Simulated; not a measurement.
# Fe (P6_3/mmc): further runs

Aim: see how the results for Fe move with the level of theory and the settings. Levels: r2SCAN, revPBE. Tasks: band structure.

All numbers are computed with an electronic-structure code; they aren't measurements. Logs are shortened: lines on timing, memory, paths and dates and some standing lists are left out, and cuts for length are marked.

## (1) The crystal as given

Symmetry: P6_3/mmc, No. 194, hexagonal system. Conventional cell: a = 2.434 Å, b = 2.434 Å, c = 3.842 Å, α = 90.00°, β = 90.00°, γ = 120.00°. Fe (site symmetry -6m2) is surrounded by 12 Fe at 2.38 to 2.43 Å.

This isn't the form of Fe at room conditions, which is bcc.

## (2) Band structure, r2SCAN, collinear spin, ferromagnetic start

File input.yaml:

```yaml
crystal:
  lattice:
    - [2.4341575853, 0.0, 0.0]
    - [-1.2170787927, 2.1080423057, 0.0]
    - [0.0, 0.0, 3.84193447]
  atoms:
    - { symbol: Fe, position: [0.6666666667, 0.3333333333, 0.75], spin: 3.0 }
    - { symbol: Fe, position: [0.3333333333, 0.6666666667, 0.25], spin: 3.0 }
hamiltonian:
  xc: r2scan
  pseudopotentials: { kind: paw }
magnetization:
  spin_polarized: true
kpoints:
  mp_grid: { grid: [12, 12, 7] }
  band_path:
    path:
      - [[0.0, 0.0, 0.0], [0.5, 0.0, 0.0], [0.3333333333, 0.3333333333, 0.0], [0.0, 0.0, 0.0], [0.0, 0.0, 0.5], [0.5, 0.0, 0.5], [0.3333333333, 0.3333333333, 0.5], [0.0, 0.0, 0.5]]
      - [[0.5, 0.0, 0.5], [0.5, 0.0, 0.0]]
      - [[0.3333333333, 0.3333333333, 0.0], [0.3333333333, 0.3333333333, 0.5]]
    npoints: 14
scf:
  occupations: { method: fermi_dirac, width: 0.05 }
  n_extra_bands: 6
output:
  forces: true
  stress: true
  eigenvalues: true
  fatbands: false
  write_density: true
  write_potential: true
  elf: true
  volumetric_format: npy
```

Potentials or basis: built-in PAW.

Command:

```
$ dft run input.yaml --threads 2 --pin off --max-ram 5632MiB --backend cpu --events-out ev --progress --plain --runs-dir out
```

The program printed:

```text
Warning: the band count 22 (scf.n_extra_bands) hosts the net moment |M| = 6.0000 μB (N_el = 32) but caps the reachable moment at 2·n_bands − N_el = 12.0000 μB, below the 23 bands that the automatic rule leaves for it — a moment growing past the seed, or the majority channel's smearing tail, pins there with fewer empty majority states than that count leaves; raise or omit scf.n_extra_bands unless the cap is intended
Warning: RAYON_NUM_THREADS=2 ignored (pool sized by the plan → 2); use --threads N
scf.n_extra_bands = 6 over 16 filled bands (N_el = 32.0): the run solves 22 bands
Engine: dft, x86_64-unknown-linux-gnu
Pseudopotentials: kind: paw
Pseudopotential: Fe, paw, valence charge 16, recommended cutoff 500 eV (meta_gga), Fe.paw
Functional definition: r2SCAN
  parameter k0 = 0.174
  parameter k1 = 0.065
  parameter a1 = 4.9479
  exchange = r2scan_x(k0 = k0, k1 = k1, a1 = a1)
  correlation = r2scan_c
Crystal: 2 atoms, lattice volume = 19.714 Å³
Basis set: ecut = 500 eV, 525 PW (Γ), exchange–correlation on 72×72×120 points (64 copies of the dense FFT grid, shifted against one another)
Bands: 22, of which v1, the nominal top of the filled ones, is band 16 counted from 1 (15 counted from 0)
Symmetry: 24 space group operations
Space group: P63/mmc (ITA 194), of the structure as read, at distance tolerance 2.7e-5 Å
Magnetic group: BNS 194.263 (UNI 1493), of the structure as read, at distance tolerance 2.7e-5 Å
k-points: 76 of 1008
Non-local potential: Fe, projectors of the file, l = 0: 3, l = 1: 2, l = 2: 3, l = 3: 1
PAW form: soft (Blöchl's): semilocal exchange-correlation on the pseudo side does not see the compensation charge
PAW frozen core: Fe, regenerated for the run's functional (the file was generated under x = pbe(κ = 0.804, μ = 0.2195149727645171), c = pbe(β = 0.06672455060314922))
PAW one-centre angular grid: Fe, 590 points (default); XC on 160 Gauss nodes
Initial density: superposition of atomic densities (chi_scale 0.1, normalization cell)
Starting moments: Σ|m| = 6 μB on 2 of 2 sites
Initial wavefunctions: pseudopotential atomic-orbital guess
Functional: x = r2scan, c = r2scan; τ floored in thin density (d = 2e-4 eV/Å³)
SCF iter   1: F=—  HF=-8969.361204 eV  |F-HF|=—  |Δ(HF+E_count)|=         —  Δρ=8.23e-2 (↑5.36e-2 ↓8.23e-2)  dr2=2.20e0  dr2_τ=2.17e-2  dr2_m=1.02e-1  M=5.331 μB ∫|m|=5.420 μB  β_m=1.00  ethr=3.10e-3  ⟨swp⟩=5.1  Hψ=13017  notcnv=0
Mixer restart at iter 1: flushing history
preconditioner: auto → none  [metal: Δε(μ)=0.018 eV  Ē_g=9.354 eV  σ=0.050 eV  W_gap=0.09  n_scr=2 (ndim 8)  ℏωp=33.5 eV  f_vac=0.000  D(μ)=2.14/eV (n_scr^D=34)  sad-step TF]
SCF iter   2: F=—  HF=-8969.249381 eV  |F-HF|=—  |Δ(HF+E_count)|=   1.12e-1  Δρ=3.91e-2 (↑1.08e-2 ↓3.91e-2)  dr2=3.18e-1  dr2_τ=1.16e-2  dr2_m=4.94e-2  M=5.294 μB ∫|m|=5.547 μB  β_m=1.00  ethr=3.10e-3  ⟨swp⟩=2.8  Hψ=6509  notcnv=0  defer=149  κ⁻¹=1.0e0(r=1)
SCF iter   3: F=—  HF=-8969.843098 eV  |F-HF|=—  |Δ(HF+E_count)|=   5.94e-1  Δρ=7.57e-3 (↑7.57e-3 ↓7.19e-3)  dr2=1.56e-2  dr2_τ=4.86e-4  dr2_m=1.89e-4  M=5.271 μB ∫|m|=5.605 μB  β_m=1.00  ethr=9.93e-4  ⟨swp⟩=2.1  Hψ=5088  notcnv=0  defer=149  κ⁻¹=8.4e-2(r=2)
[... 10 lines left out ...]
SCF iter  13: F=—  HF=-8970.671853 eV  |F-HF|=—  |Δ(HF+E_count)|=   8.79e-7  Δρ=7.73e-6 (↑5.93e-6 ↓7.73e-6)  dr2=8.26e-9  dr2_τ=1.61e-10  dr2_m=4.10e-10  M=5.160 μB ∫|m|=5.469 μB  β_m=1.00  ethr=1.24e-10  ⟨swp⟩=2.0  Hψ=5851  notcnv=0  defer=147  κ⁻¹=1.1e-6(r=8)
SCF iter  14: F=—  HF=-8970.671853 eV  |F-HF|=—  |Δ(HF+E_count)|=   4.94e-8  Δρ=2.58e-6 (↑2.42e-6 ↓2.58e-6)  dr2=1.27e-9  dr2_τ=2.55e-11  dr2_m=2.63e-10  M=5.160 μB ∫|m|=5.469 μB  β_m=1.00  ethr=2.58e-11  ⟨swp⟩=2.0  Hψ=5798  notcnv=0  defer=147  κ⁻¹=1.9e-7(r=8)
SCF iter  15: F=-8970.671853 eV  HF=-8970.671853 eV  |F-HF|=1.00e-8  |Δ(HF+E_count)|=   1.11e-7  Δρ=3.10e-6 (↑3.05e-6 ↓3.10e-6)  dr2=4.70e-9  dr2_τ=1.61e-11  dr2_m=3.55e-11  M=5.160 μB ∫|m|=5.469 μB  ethr=3.96e-12  ⟨swp⟩=7.7  Hψ=20111  notcnv=0
SCF 1 converged in 15 iterations: F = -8970.671853 eV  dr2 = 4.70e-9
this state was not tested for a lower state beside it, because the mixer in use, unlike msr1, does not test its closes by its own steps (another_mixer; see scf.mixing.algorithm and scf.lower_state_search)
NSCF: frozen V_eff on 129 k-points
SCF converged after 15 iterations
Magnetization: 5.1601 μB (18.5801 up, 13.4199 down)
Absolute magnetization: 5.4703 μB (∫|ρ↑−ρ↓|, with the PAW one-centre terms)
Spin contamination: 0.1266 ħ² per cell (⟨S²⟩ above its minimum at these occupations)
Per-site moments (μB) at R_I (Å): [(2.6379204319519696, 0.9818155270763972), (2.6379204319519696, 0.9818155270763972)]
Free energy (F): -8970.671853 eV
Harris-Foulkes:  -8970.671853 eV  (|F-HF|=1.00e-8)
Internal energy: -8970.655437 eV  (E = F + TS)
E sigma→0 (E₀):  -8970.663645 eV
Entropy (-TS):   -0.016416 eV (-8.208 meV/atom)
Fermi energy:    22.194036 eV
--- Per-component energies (eV) ---
  E_band       = -359.293138
  E_kinetic    = 710.847984
  E_local      = -3792.333511  (includes V_loc(G=0)·N_el)
  E_nonlocal   = 446.103063
  E_hartree    = 1619.134207
  E_xc         = -229.657853
  E_vxc        = -341.086633  (∫ρ·V_xc dr)
  E_paw        = -2759.501328  (= ΣΔE_a)
  E_vpaw       = -645.664160  (= ΣTr[D̂ρ^β])
  E_aug_tail   = 0.000589  (compensation charges beyond the density's cutoff)
  E_vtau       = 24.565923  (kinetic-family band-sum trace: ∫τ·v_τ [+ j·A + Jᵃ·Aᵃ] dr)
  E_ewald      = -4964.669638
  E_core_change = -0.578950  (= ΣΔE_core)
  E_smearing   = -0.016416  (= −TS)
  E_closure    = 0.000000  (closes the sum)
  Σ components = -8970.671853   (vs F -8970.671853, Δ=0.00e0)
--- Forces (eV/Å), atoms counted from 1 ---
  atom   1  Fe    -0.00000000     0.00000000     0.00000000
  atom   2  Fe     0.00000000    -0.00000000     0.00000000
  max |Σ_I F_I| component: 1.85e-17 eV/Å
--- Stress (GPa, compression-positive) ---
       48.343689      -0.000000      -0.000000
       -0.000000      48.343689      -0.000000
       -0.000000      -0.000000      73.148254
  P = ⅓ Tr σ = 56.6119 GPa (566.119 kbar)
--- Band table (eV; the first three rows and the last of 152) ---
  k-point 0 ↑: bands = ["-70.1142", "-69.9623", "-35.0176", "-34.5971", "-34.5971", "-34.4891", "-34.4891", "-34.2921", "12.2111", "15.7961", "18.7367", "18.7367", "19.0878", "19.2060", "19.2060", "19.5784", "19.5784", "21.1997", "21.1997", "22.3283", "30.5094", "44.1980"]
  k-point 1 ↑: bands = ["-70.1067", "-69.9699", "-34.9828", "-34.5917", "-34.5917", "-34.4945", "-34.4945", "-34.3291", "12.4546", "15.8033", "18.6490", "18.6490", "19.0098", "19.1181", "19.1181", "19.7753", "19.7753", "21.1923", "21.1923", "21.4762", "31.7396", "44.0695"]
  k-point 2 ↑: bands = ["-70.0857", "-69.9910", "-34.8845", "-34.5768", "-34.5768", "-34.5095", "-34.5095", "-34.4322", "13.1523", "15.7154", "18.5488", "18.5488", "18.8176", "18.9119", "18.9119", "19.9280", "20.1792", "20.1792", "21.1253", "21.1253", "34.5023", "43.5474"]
  k-point 75 ↓: bands = ["-65.8963", "-65.8963", "-31.0115", "-31.0115", "-30.8483", "-30.7870", "-30.4902", "-30.4902", "19.3730", "19.4049", "19.7712", "19.7712", "20.6937", "20.6937", "23.2649", "23.6782", "25.0823", "25.0823", "30.3913", "30.3913", "31.6929", "33.0032"]
```

rho_z.tsv:

```text
# z_ang	rho[e/angstrom^3]	rho_spin[e/angstrom^3]
# format = dft-planar-average/11
# lattice	2.434157585	0.000000000	0.000000000
# lattice	-1.217078793	2.108042306	0.000000000
# lattice	0.000000000	0.000000000	3.841934470
# sites	2
# site	26	1.217078793	0.702680769	2.881450852
# site	26	-0.000000000	1.405361537	0.960483617
0.000000	3.868568e-1	-2.373603e-3
0.128064	4.120501e-1	6.042183e-3
0.256129	5.272280e-1	3.677659e-2
0.384193	8.162846e-1	1.021291e-1
0.512258	1.354799e0	2.142631e-1
0.640322	2.152981e0	3.753161e-1
[... 22 lines left out ...]
3.585806	5.272280e-1	3.677659e-2
3.713870	4.120501e-1	6.042183e-3
```

It took 31 s on 2 threads of Intel Xeon at 2.50GHz (Skylake/Cascade Lake), shared host; peak memory 0.42 GiB.

What came out:

| Quantity | Value |
| --- | --- |
| Free energy | -8970.6719 eV |
| Pressure | 56.6 GPa |
| Band gap on the k mesh | none (metal or under the smearing width) |
| Net moment | 5.16 μB per cell |
| Absolute moment | 5.47 μB per cell |
| Site moments | Fe +2.64 μB |

Stress tensor (GPa, compression positive):
```
48.34  0.00  0.00
 0.00 48.34  0.00
 0.00  0.00 73.15
```

Levels at the corners of the path, in eV from the Fermi level:
Spin up:
```tsv
point	band 15	band 16	band 17	band 18	band 19	band 20	band 21	band 22
Γ	-2.99	-2.62	-2.62	-0.99	-0.99	0.13	8.32	22.00
M	-2.62	-0.94	-0.70	-0.62	1.64	4.10	11.20	11.80
K	-2.47	-0.99	-0.99	-0.86	4.93	6.19	6.19	13.78
Γ	-2.99	-2.62	-2.62	-0.99	-0.99	0.13	8.32	22.00
A	-3.50	-3.50	-1.41	-1.41	-1.41	-1.41	17.36	17.36
L	-1.21	-1.21	-0.79	-0.79	1.78	1.78	8.74	8.74
H	-2.47	-2.47	-0.81	-0.81	6.55	6.55	8.26	8.26
A	-3.50	-3.50	-1.41	-1.41	-1.41	-1.41	17.36	17.36
L	-1.21	-1.21	-0.79	-0.79	1.78	1.78	8.74	8.74
M	-2.62	-0.94	-0.70	-0.62	1.64	4.10	11.20	11.80
K	-2.47	-0.99	-0.99	-0.86	4.93	6.19	6.19	13.78
H	-2.47	-2.47	-0.81	-0.81	6.55	6.55	8.26	8.26
```
Spin down:
```tsv
point	band 12	band 13	band 14	band 15	band 16	band 17
Γ	-0.01	-0.01	0.08	0.62	0.62	1.22
M	-2.27	-0.22	-0.08	0.49	3.08	3.36
K	-3.00	-0.60	-0.60	0.99	2.72	2.72
Γ	-0.01	-0.01	0.08	0.62	0.62	1.22
A	-1.01	-0.11	-0.11	-0.11	-0.11	2.63
L	-2.20	0.66	0.66	1.36	1.36	3.25
H	-2.34	-1.59	-1.59	1.24	1.24	2.89
A	-1.01	-0.11	-0.11	-0.11	-0.11	2.63
L	-2.20	0.66	0.66	1.36	1.36	3.25
M	-2.27	-0.22	-0.08	0.49	3.08	3.36
K	-3.00	-0.60	-0.60	0.99	2.72	2.72
H	-2.34	-1.59	-1.59	1.24	1.24	2.89
```

Caveat: the magnetic or orbital state may not be the lowest; the pressure on the cell as given is tens of GPa; the PAW data sets come from PBE, with cores solved anew for the run's functional, which leaves a small shift of forces and pressure.

## (3) Band structure, revPBE, collinear spin, ferromagnetic start

input.yaml: that of step 2 with these lines changed.

```diff
@@ -9,3 +9,3 @@
 hamiltonian:
-  xc: r2scan
+  xc: revpbe
   pseudopotentials: { kind: paw }
```

Potentials or basis: built-in PAW.

Command:

```
$ dft run input.yaml --threads 2 --pin off --max-ram 5632MiB --backend cpu --events-out ev --progress --plain --runs-dir out
```

It took 12 s on 2 threads of Intel Xeon at 2.50GHz (Skylake/Cascade Lake), shared host; peak memory 0.37 GiB.

It converged, with:

```yaml
Free_energy: -8967.4876 eV
Pressure: 15.2 GPa
Band_gap_on_the_k_mesh: none (metal or under the smearing width)
Net_moment: 0.00 μB per cell
Absolute_moment: 0.00 μB per cell
```

Stress tensor (GPa, compression positive):
```
14.39  0.00  0.00
 0.00 14.39  0.00
 0.00  0.00 16.78
```

Levels at the corners of the path, in eV from the Fermi level:
Spin up:
| point | band 13 | band 14 | band 15 | band 16 | band 17 | band 18 | band 19 | band 20 |
| --- | --- | --- | --- | --- | --- | --- | --- | --- |
| Γ | -1.62 | -1.27 | -1.27 | -0.92 | -0.92 | 0.44 | 0.74 | 0.74 |
| M | -2.10 | -1.63 | -1.14 | 0.85 | 1.09 | 1.14 | 2.76 | 4.96 |
| K | -2.15 | -2.15 | -0.80 | 0.63 | 0.63 | 0.88 | 5.74 | 6.87 |
| Γ | -1.62 | -1.27 | -1.27 | -0.92 | -0.92 | 0.44 | 0.74 | 0.74 |
| A | -1.90 | -1.90 | -1.90 | -1.90 | 0.33 | 0.33 | 0.33 | 0.33 |
| L | -0.71 | -0.71 | 0.06 | 0.06 | 1.00 | 1.00 | 2.49 | 2.49 |
| H | -2.38 | -2.38 | -0.76 | -0.76 | 0.77 | 0.77 | 7.14 | 7.14 |
| A | -1.90 | -1.90 | -1.90 | -1.90 | 0.33 | 0.33 | 0.33 | 0.33 |
| L | -0.71 | -0.71 | 0.06 | 0.06 | 1.00 | 1.00 | 2.49 | 2.49 |
| M | -2.10 | -1.63 | -1.14 | 0.85 | 1.09 | 1.14 | 2.76 | 4.96 |
| K | -2.15 | -2.15 | -0.80 | 0.63 | 0.63 | 0.88 | 5.74 | 6.87 |
| H | -2.38 | -2.38 | -0.76 | -0.76 | 0.77 | 0.77 | 7.14 | 7.14 |
Spin down:
| point | band 12 | band 13 | band 14 | band 15 | band 16 | band 17 | band 18 | band 19 | band 20 | band 21 |
| --- | --- | --- | --- | --- | --- | --- | --- | --- | --- | --- |
| Γ | -1.77 | -1.62 | -1.27 | -1.27 | -0.92 | -0.92 | 0.44 | 0.74 | 0.74 | 9.08 |
| M | -2.22 | -2.10 | -1.63 | -1.14 | 0.85 | 1.09 | 1.14 | 2.76 | 4.96 | 11.49 |
| K | -3.48 | -2.15 | -2.15 | -0.80 | 0.63 | 0.63 | 0.88 | 5.74 | 6.87 | 6.87 |
| Γ | -1.77 | -1.62 | -1.27 | -1.27 | -0.92 | -0.92 | 0.44 | 0.74 | 0.74 | 9.08 |
| A | -2.21 | -1.90 | -1.90 | -1.90 | -1.90 | 0.33 | 0.33 | 0.33 | 0.33 | 17.38 |
| L | -3.35 | -0.71 | -0.71 | 0.06 | 0.06 | 1.00 | 1.00 | 2.49 | 2.49 | 9.49 |
| H | -3.52 | -2.38 | -2.38 | -0.76 | -0.76 | 0.77 | 0.77 | 7.14 | 7.14 | 8.93 |
| A | -2.21 | -1.90 | -1.90 | -1.90 | -1.90 | 0.33 | 0.33 | 0.33 | 0.33 | 17.38 |
| L | -3.35 | -0.71 | -0.71 | 0.06 | 0.06 | 1.00 | 1.00 | 2.49 | 2.49 | 9.49 |
| M | -2.22 | -2.10 | -1.63 | -1.14 | 0.85 | 1.09 | 1.14 | 2.76 | 4.96 | 11.49 |
| K | -3.48 | -2.15 | -2.15 | -0.80 | 0.63 | 0.63 | 0.88 | 5.74 | 6.87 | 6.87 |
| H | -3.52 | -2.38 | -2.38 | -0.76 | -0.76 | 0.77 | 0.77 | 7.14 | 7.14 | 8.93 |

Caveat: the starting moments collapsed, and a magnetic state may lie lower; so large a pressure means that the cell lies far from this level's equilibrium, or that cutoff or potentials fall short; the PAW data sets come from PBE, with cores solved anew for the run's functional, which leaves a small shift of forces and pressure; the starting moments weren't kept.
